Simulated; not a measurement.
TlBiSe2:

```xyz
4
Lattice="2.1412 1.2362 7.5850 -2.1412 1.2362 7.5850 0.0000 -2.4724 7.5850" Properties=species:S:1:pos:R:3 pbc="T T T"
Bi    0.0000    0.0000    0.0000
Tl    0.0000    0.0000   11.3775
Se    0.0000    0.0000    5.9435
Se    0.0000    0.0000   16.8114
```

The cell comes from a database or a generator and needn't be the stable form of this composition.

Program: an electronic-structure code. Alike in all runs: task band structure; potentials or basis built-in PAW; no spin polarisation; cell as given; k mesh 7 × 7 × 7; smearing fermi-dirac 0.05 eV.

Problem. Order these runs on this cell by their pressure, lowest first.
A. level BLYP; cutoff (eV) 420
B. level revPBE; cutoff (eV) 420
C. level r2SCAN; cutoff (eV) 500

Solution. C (0.0 GPa), B (2.3 GPa), A (4.2 GPa).

Caveats: the PAW data sets come from PBE, with cores solved anew for the run's functional, which leaves a small shift of forces and pressure.

Runs at the PBE level aren't shown here.

Wall time of the runs with 4 atoms in the input: revPBE band structure, 20 s; BLYP band structure, 20 s; r2SCAN band structure, 23 s. They ran on 2 threads of Intel Xeon at 2.7 GHz. This isn't a like-for-like benchmark. The hosts were shared, and the program was a development build.
